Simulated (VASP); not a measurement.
**Sc3InC: single point with PBE**

Sc3InC:

```
In Sc C
1.0
     4.55062    0.00000    0.00000
     0.00000    4.55062    0.00000
     0.00000    0.00000    4.55062
In Sc C
1 3 1
Direct
  0.00000 0.00000 0.00000
  0.50000 0.50000 0.00000
  0.00000 0.50000 0.50000
  0.50000 0.00000 0.50000
  0.50000 0.50000 0.50000
```

The cell comes from a database or a generator and needn't be the stable form of this composition.

```yaml
Program: VASP 6.6.1
Task: single point
Functional: PBE
Potentials_or_basis: VASP PAW PBE potentials, release 64 (In_d, Sc_sv, C)
Cutoff: 520 eV
k_mesh: 6 × 6 × 6
Occupations: gaussian, width 0.1 eV
Spin: no spin polarisation
Further_INCAR_settings: ALGO = Normal; EDIFF = 1.00e-06; NBANDS = 33
```

The pressure is 0.4 GPa and the band gap on the k mesh is none (metal or under the smearing width).

Levels at points of the mesh, in eV from the Fermi level:
| k point | band 23 | band 24 | band 25 | band 26 | band 27 | band 28 |
| --- | --- | --- | --- | --- | --- | --- |
| (0.00, 0.00, 0.00) | -0.26 | -0.26 | 0.12 | 0.12 | 0.12 | 2.53 |
| (0.50, 0.00, 0.00) | -1.35 | -0.41 | -0.41 | 0.44 | 0.82 | 1.75 |
| (0.50, 0.50, 0.00) | -1.15 | -1.15 | -0.47 | 1.48 | 1.48 | 1.65 |
| (0.50, 0.50, 0.50) | -0.87 | -0.87 | -0.87 | 1.47 | 1.47 | 1.47 |

Run time: 2.4 min on 1 thread of AMD EPYC 7571, with other jobs on the host, peak memory 0.2 GiB.
